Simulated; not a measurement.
# SrNiSi: enthalpy against pressure

SrNiSi, P-6m2, a = 3.999 Å, c = 4.722 Å. The structure is a Materials Project entry; whether it is the stable form wasn't checked. The program: PBE, PAW, 420 eV, Γ-centred 12×12×10 mesh on 3 atoms, Gaussian smearing 0.10 eV; no spin polarisation. Cell and atoms are relaxed at each pressure, and no other structure is tried, so the rows at high pressure may lie past a change of phase. y is the enthalpy over the state at zero pressure; there V0 = 21.800 Å³/atom. The pressures are the targets, met within 0.03 GPa.

```tsv
P (GPa)	y (eV/atom)
-3.0	?
0.0	0.0000
3.0	0.3992
8.0	1.0313
15.0	1.8625
30.0	3.4813
```

Question: Fit y = c1 P + c2 P² + c3 P³ to the other rows, say what c1 and c2 mean, and predict the missing value.

Answer: Least squares on the rows shown. y = 0.13531 P − 0.00084503 P² + 6.7621×10⁻⁶ P³. Since dH/dP = V, c1 is V0: 0.13531 eV/GPa × 160.2 = 21.677 Å³ against 21.800; c2 = −V0/(2B0) gives B0 = 80 GPa, where a Birch–Murnaghan fit to the volumes of the same runs (not shown) gives 64 GPa: a cubic over this range folds the higher terms into c2. At P = -3.0 the fit asked for gives -0.4137 eV/atom. The run gave -0.4186 eV/atom, so the fit is 0.0049 eV/atom too high, 0.13 % of the span of the series, against an rms of 0.0005 eV/atom on the fitted rows. The row lies outside the fitted range. With a term in P⁴ added, a fit to the same known rows (none to spare) predicts -0.4175 eV/atom, so most of the miss is curvature that the known rows already hold.

Spin polarisation was left out, and a magnetic state may lie lower. The mesh isn't the same in all rows (12×12×10, 15×15×10).

Time and hardware: 6 of the runs behind this (inputs of 3 atoms) took 71 s to 3.6 min of wall time each (median 77 s), on one thread (processor not recorded). Among them: PBE cell relaxation, 71 s. Launch command of the longest: `dft run input.yaml --threads 1 --pin off --max-ram 1331MiB --backend cpu --events-out ev --progress --plain --runs-dir out`. The program was a development build.
